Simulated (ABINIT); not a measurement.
# MoP in ABINIT: convergence with nband

MoP:

```
Mo P
1.0
     3.22300    0.00000    0.00000
    -1.61150    2.79120    0.00000
     0.00000    0.00000    3.19100
Mo P
1 1
Direct
  0.99571 0.00610 0.00142
  0.32258 0.67395 0.49012
```

The cell isn't the ideal one: atoms moved at random, drawn with an rms of 0.05 Å.

* Program: ABINIT 10.8.3 (patched build)
* Task: single point
* Functional: PBE
* Potentials or basis: JTH PAW PBE v2.0
* Cutoff: 544 eV
* k mesh: 8 × 8 × 7
* Occupations: cold (ABINIT), width 0.05 eV
* Spin: no spin polarisation

These are the settings of the first run; the series varies nband, with any setting tied to it.

Hardware: 1 thread of Arm Neoverse V1 (shared host).

| nband | energy less the tightest run (meV/atom) | SCF cycles | CPU time (s) | peak memory (GiB) |
| --- | --- | --- | --- | --- |
| 11 | 0.00 | 10 | 60 | 0.17 |
| 12 | 0.00 | 10 | 64 | 0.17 |
| 13 | 0.00 | 10 | 70 | 0.18 |
| 14 | 0.00 | 10 | 75 | 0.18 |
| 15 | 0.00 | 10 | 81 | 0.18 |
| 18 | 0.00 | 10 | 97 | 0.19 |
| 24 | 0.00 | 10 | 130 | 0.21 |

Against the tightest run, the energy stays within 1 meV/atom from 11 on. The tightest run that finished is the yardstick and may itself not be fully converged.
